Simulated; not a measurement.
# TbAu: equation of state with PBE

Crystal: TbAu.

```
Au Tb
1.0
     3.57600    0.00000    0.00000
     0.00000    3.57600    0.00000
     0.00000    0.00000    3.57600
Au Tb
1 1
Cartesian
  0.0000 0.0000 0.0000
  1.7880 1.7880 1.7880
```

- Program: an electronic-structure code
- Task: equation of state
- Functional: PBE
- Potentials or basis: built-in PAW
- Cutoff: 420 eV
- Density cutoff: 1680 eV
- k mesh: 8 × 8 × 8
- Occupations: fermi-dirac, width 0.05 eV
- Spin: collinear spin, ferromagnetic start
- Starting moments: [0.0, 6.0] μB

```
Equilibrium volume                      : 24.00 Å³/atom
Bulk modulus                            : 74 GPa
Pressure derivative of the bulk modulus : 4.7
```

Energy against volume, from the lowest point:
```tsv
volume (Å³/atom)	energy (meV/atom)
21.493	74.10
21.950	47.43
22.407	27.32
22.865	13.11
23.322	4.19
23.779	0.00
24.236	0.07
```

All runs of the series together: 2.4 min on 2 threads of Arm Neoverse V2 (shared host).

Caveat: without U or exact exchange the f levels are misplaced, which can close gaps and shift moments and volumes. The state reached can hang on the start; a lower one may exist.
